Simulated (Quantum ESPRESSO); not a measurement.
**Zr in Quantum ESPRESSO: the effect of functional**

The system is Zr.

```
Zr
1.0
    -1.81000    1.81000    1.81000
     1.81000   -1.81000    1.81000
     1.81000    1.81000   -1.81000
Zr
1
Direct
  0.00000 0.00000 0.00000
```

This isn't the form of Zr at room conditions, which is hcp.

Alike in all runs:

```yaml
Program: Quantum ESPRESSO 7.5
Task: phonon dispersion
Cutoff: 612 eV
Density_cutoff: 4898 eV
k_mesh: 10 × 10 × 10
Occupations: cold, width 0.2 eV
Spin: no spin polarisation
```

Each run relaxes the cell or the atoms first.

Question: One run gave: relaxed volume 21.02 Å³/atom; highest phonon frequency 195 cm⁻¹. Which functional did it use?
A. LDA
B. PBE
C. PBEsol

Answer: A.

```tsv
functional	potentials or basis	relaxed volume (Å³/atom)	highest phonon frequency (cm⁻¹)
LDA	GBRV 1.5 LDA	21.02	195
PBE	GBRV 1.5 PBE	22.70	185
PBEsol	GBRV 1.5 PBEsol	21.70	192
```

Caveats: some modes are imaginary.

Time and hardware: 3 timed runs behind this took 4.2 to 4.5 min of wall time each, on one thread of Arm Neoverse V1. The hosts were shared, so the times are rough.
